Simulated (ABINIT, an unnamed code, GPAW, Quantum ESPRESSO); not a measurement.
**One calculation of MnSe, 4 ways**

```xyz
2
Lattice="0.0000 2.9100 2.9100 2.9100 0.0000 2.9100 2.9100 2.9100 0.0000" Properties=species:S:1:pos:R:3 pbc="T T T"
Se    4.3650    4.3650    4.3650
Mn    0.0000    0.0000    0.0000
```

Alike in all runs: task band structure; functional PBEsol; k mesh 8 × 8 × 8; occupations fermi-dirac, width 0.05 eV; collinear spin, ferromagnetic start; no spin-orbit coupling. Pressure is positive in compression and, in plane waves, holds the error of the finite cutoff.

```tsv
program and potentials	plane-wave cutoff (eV)	notes	pressure (GPa)	net moment per atom (μB)
GPAW, PAW data sets generated for this functional	600	10.5 valence electrons an atom on average	-0.13	2.43
Quantum ESPRESSO, PseudoDojo 0.4.1 SR PBEsol standard	1306	15.5 valence electrons an atom on average	?	?
unnamed code, all-electron LAPW, scalar-relativistic	-	-	-0.30	2.44
ABINIT, PseudoDojo NC SR PBEsol v0.4.1 standard	1306	15.5 valence electrons an atom on average	-0.04	2.45
```

**Question.** Estimate from the other rows what the run with Quantum ESPRESSO, PseudoDojo 0.4.1 SR PBEsol standard gave.

**Answer.** Pressure -0.05 GPa; net moment per atom 2.45 μB. The other rows, which needn't bracket it: pressure -0.30 to -0.04; net moment per atom 2.43 to 2.45.

The unnamed code was a development build. The version of Quantum ESPRESSO was 7.5.
